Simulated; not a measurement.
**P2O3 — ¹⁷O NMR of the central transition**

Cell: a Materials Project structure (computed, not necessarily an observed phase).

Space group P2_1/m (No. 11); a = 6.6612, b = 8.4871, c = 7.1844 Å, β = 108.35°.

```
site  Wyckoff  site symmetry       x       y       z
  P1       4f              1  0.7485  0.9249  0.8653
  P5       2e              m  0.6385  0.2500  0.3592
  P7       2e              m  0.2604  0.2500  0.4957
  O9       2e              m  0.1812  0.2500  0.0298
 O11       4f              1  0.8113  0.9008  0.6602
 O15       4f              1  0.4865  0.9007  0.7776
 O17       2e              m  0.4788  0.7500  0.4674
```

One atom of each set is listed.

The numbers come from a DFT calculation (PBE, plane waves and PAW (field gradients read without the response of the frozen cores, which leaves them typically 4 to 6 % off), scalar-relativistic, 420 eV cutoff, Γ-centred 4×3×4 k-points, Fermi–Dirac smearing 0.02 eV).

¹⁷O has I = 5/2 and Q = -25.58 mb (Pyykkö 2018); at 18.8 T its Larmor frequency is ν₀ = 108.6 MHz. Only the quadrupole interaction is simulated: positions count from each site's isotropic chemical shift, and J coupling is left out, as are shift anisotropy and dipolar coupling, which fast spinning averages.

Question: Give C_Q, η, the quadrupolar product P_Q = |C_Q|(1 + η²/3)^½, the second-order isotropic shift and the breadth of the pattern (fast magic-angle spinning) for each O site.

Answer: 

```csv
site,first shell,C_Q (MHz),η,P_Q (MHz),δ_QIS (ppm),breadth (kHz)
O9,"2 P at 1.66 Å, angle 126°",-7.40,0.48,7.68,-30.0,7.57
O11,"2 P at 1.67 Å, angle 126°",-7.34,0.49,7.63,-29.6,7.47
O15,"2 P at 1.67 Å, angle 126°",-7.31,0.50,7.61,-29.5,7.43
O17,"2 P at 1.67 Å, angle 126°",-7.32,0.50,7.62,-29.6,7.45
```

δ_QIS = −(ν_Q²/30ν₀²)[I(I+1) − 3/4](1 + η²/3) × 10⁶ ppm with ν_Q = 3|C_Q|/[2I(2I−1)]; it falls as 1/B₀² in ppm, and the breadth as 1/B₀ in kHz.

At O9, O11, O15 and O17 V_zz runs parallel to the line that joins its two neighbours (within 1°) in each case.

Cost: a run of the calculation behind this (20 atoms in its input) took 23 s of wall time on one thread of AMD EPYC 9R45 (Zen 5). Command: `dft run input.yaml --threads 1 --pin off --max-ram 2560MiB --backend cpu --events-out ev --progress --plain --runs-dir out`. The host was shared, so the time is rough. The program was a development build.
